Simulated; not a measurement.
## MoPt: the effect of functional

The system is MoPt.

```xyz
2
Lattice="2.7833 0.0000 0.0000 -1.3917 2.4104 0.0000 0.0000 0.0000 4.4659" Properties=species:S:1:pos:R:3 pbc="T T T"
Pt    0.0000    1.6070    2.2330
Mo    1.3917    0.8035    0.0000
```

The cell comes from a database or a generator and needn't be the stable form of this composition.

The cell isn't the ideal one: volume scaled by 0.96.

Alike in all runs:

* Program: an electronic-structure code
* Task: single point
* Potentials or basis: built-in PAW
* k mesh: 11 × 11 × 6
* Occupations: fermi-dirac, width 0.05 eV
* Spin: no spin polarisation

Task: One run gave: pressure 0.0 GPa. Which functional did it use?
A. r2SCAN
B. PBEsol
C. LDA

Result: B.

```csv
functional,cutoff,pressure (GPa)
LDA,420 eV (not typed: the program's choice for these potentials),-5.2
PBEsol,420 eV (not typed: the program's choice for these potentials),0.0
r2SCAN,500 eV (not typed: the program's choice for these potentials),4.9
```

Caveats: the PAW data sets come from PBE, with cores solved anew for the run's functional, which leaves a small shift of forces and pressure.

Wall-clock times with 2 atoms in the input: LDA single point, 1.9 s; PBEsol single point, 3.2 s; r2SCAN single point, 5.8 s. They ran on 2 threads of Intel Xeon at 2.7 GHz. This isn't a like-for-like benchmark. The hosts were shared with other jobs. The program was a development build.
